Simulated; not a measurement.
# Permittivity against band gap in insulators

Plane-wave DFT, PBEsol, scalar-relativistic PAW potentials, cutoff 420 eV, no spin-orbit coupling; no spin polarisation. Relaxed crystals; ε∞, Born charges and zone-centre modes by linear response, the static permittivity ε0 as ε∞ plus the sum over polar modes (harmonic, 0 K, means of the diagonal; stability checked at Γ only), gaps on the k mesh. A strong mode gives over 5 % of ε0 − ε∞.

```csv
crystal,k mesh,gap (eV),ε∞,largest Born charge (e),lowest strong polar mode (cm⁻¹),ε0
Si₃N₄ (P6_3/m),6×6×8,4.20,4.32,3.37,348,8.3
MgO (Fm-3m),10×10×10,4.62,3.25,1.98,388,10.4
YOF (R-3m),6×6×6,4.96,3.48,3.69,227,13.0
Na₂WO₄ (Fd-3m),4×4×4,4.98,2.87,3.18,162,6.1
Ta₂O₅ (C2/c),6×6×4,3.18,5.66,7.21,194,32.5
```

The lattice part ε0 − ε∞ is a sum over polar modes of terms that go as (mode charge)²/(Mω² V), with M the moving mass and V the cell volume. Mω² is the mode's spring constant, so weak springs, large Born charges and dense packing raise it. It is largest in Ta₂O₅ (C2/c) (26.8), although Na₂WO₄ (Fd-3m) has the lowest strong polar mode: the modes near it give only 31 % of that crystal's lattice part, and charges and cell volume count as much as frequency.

Q: How thick may each film be at an equivalent oxide thickness of 1 nm, and which holds back direct tunnelling best?

A: A film of permittivity κ = ε0 and thickness t has the capacitance of SiO₂ (κ = 3.9) of thickness t × 3.9/κ, so t = κ/3.9 nm: Si₃N₄ (P6_3/m) 2.1 nm, MgO (Fm-3m) 2.7 nm, YOF (R-3m) 3.3 nm, Na₂WO₄ (Fd-3m) 1.6 nm, Ta₂O₅ (C2/c) 8.3 nm. The tunnelling current falls as exp(−2t√(2m*Φ)/ħ), so at fixed capacitance the exponent goes as κ√(m*Φ). Band offsets and tunnelling masses weren't computed; with a barrier in proportion to the gap and equal masses the measure is κ√E_g: Ta₂O₅ (C2/c) 58, YOF (R-3m) 29, MgO (Fm-3m) 22, Si₃N₄ (P6_3/m) 17, Na₂WO₄ (Fd-3m) 14. By it Ta₂O₅ (C2/c) leads, with the highest κ too. A real choice also needs offsets of over 1 eV to both bands of the channel, stability against it, and few traps; Kohn–Sham gaps are too small and ε∞ somewhat too large, and films are often amorphous or of another phase. Values over 25 (Ta₂O₅ (C2/c)) rest on soft modes, whose harmonic frequency hangs on volume and functional, and can be off by tens of per cent or more; films over some 5 nm leak through traps and over the barrier rather than by direct tunnelling, and let the drain field fringe into a short channel. Compounds of Li, Na, K, Rb or Cs are ruled out in practice, since their ions drift in the gate field and shift the threshold.

Cost: about 120 core-minutes for the runs cited, on Arm Neoverse V1, Intel Xeon Platinum 8581C (Emerald Rapids), Intel Xeon Processor @ 2.50GHz (Skylake/Cascade Lake) (shared hosts).